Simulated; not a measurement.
Runs of the program on ScGa3. It takes space group Pm-3m (No. 221, cubic). Conventional cell: a = 4.095 Å, b = 4.095 Å, c = 4.095 Å, α = 90.00°, β = 90.00°, γ = 90.00°. Ga (site symmetry 4/mmm) is surrounded by 8 Ga at 2.90 Å and 4 Sc at 2.90 Å. Sc (site symmetry m-3m) is surrounded by 12 Ga at 2.90 Å.

| task | level | cutoff (eV) | basis error allowed | pressure (GPa) |
| --- | --- | --- | --- | --- |
| band structure | PBEsol | 197 | 0.002 eV/atom | -2.6 |
| band structure | r2SCAN | 197 | 0.002 eV/atom | (a) |
| band structure | LDA | 197 | 0.002 eV/atom | -5.4 |
| single point | PBEsol | 214 | 0.001 eV/atom | -2.6 |

Alike in all rows: potentials or basis all-electron LAPW, scalar-relativistic; no spin polarisation; cell as given; k mesh 7 × 7 × 7; smearing fermi-dirac 0.05 eV.

Fill in the values left out.

(a) -1.3.

Not every run made on this cell is shown here.

Time and hardware: 4 timed runs behind this (inputs of 4 atoms) took 6.2 to 19 s of wall time each, on 2 threads of AMD EPYC (Zen 3) or AMD EPYC 7R43 (Zen 3). The hosts were shared, so the times are rough. The program was a development build.
